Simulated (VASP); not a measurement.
Input of a VASP 6.6.1 run:

INCAR

```
ALGO = Fast ; EDIFF = 1E-8
ENCUT = 520 ; GGA = PE
ISIF = 2 ; ISMEAR = 0
IVDW = 3 ; LASPH = T
LCHARG = F ; LDAU = T
LDAUJ = 0 0 ; LDAUL = 2 -1
LDAUPRINT = 1 ; LDAUTYPE = 2
LDAUU = 3 0 ; LEFG = T
LMAXMIX = 4 ; LREAL = F
LWAVE = F ; NELM = 80
PREC = Accurate ; SIGMA = 0.05
```

Contents of KPOINTS:

```
k-points
0
Gamma
  8 8 8
```

File POSCAR:

```
CuCl2
7.2493
   -0.298069501538      0.298069501538      0.906809635454
    0.298069501538     -0.298069501538      0.906809635454
    0.298069501538      0.298069501538     -0.906809635454
Cu Cl
1 2
Direct
    0.0000000000      0.0000000000      0.0000000000
    0.0000000000      0.5000000000      0.5000000000
    0.5000000000      0.0000000000      0.5000000000
```

Potentials or basis: VASP PAW PBE potentials, release 64 (Cu, Cl).

Command:

```console
$ cat potpaw_PBE.64/Cu/POTCAR potpaw_PBE.64/Cl/POTCAR > POTCAR
$ mpirun -np 1 vasp_std > vasp.out
```

Problem. What does it give for the dispersion energy per atom?

Solution. -0.040 eV.

Problem. What does it give for the band gap on the k mesh?

Solution. None (metal or under the smearing width).

Problem. What does it give for the pressure?

Solution. 3.8 GPa.

Eigenvalues of the final occupation matrices:
```
    site  spin  trace               eigenvalues
site 1 d     1   4.66  0.82 0.95 0.96 0.96 0.96
site 1 d     2   4.66  0.82 0.95 0.96 0.96 0.96
```

Caveat: atom-pairwise D2, TS and ULG terms overbind metals; an odd number of electrons without spin polarisation forces a metal; a magnetic or distorted state may lie lower; the run has no spin polarisation; U without spin polarisation on a metal has little footing; pairwise dispersion overbinds metals, which lowers pressure and volume.

The VASP run behind this (3 atoms in its input) took 5.1 min of wall time on one MPI rank of AMD EPYC 9R45 (Zen 5). The host was shared with other jobs.
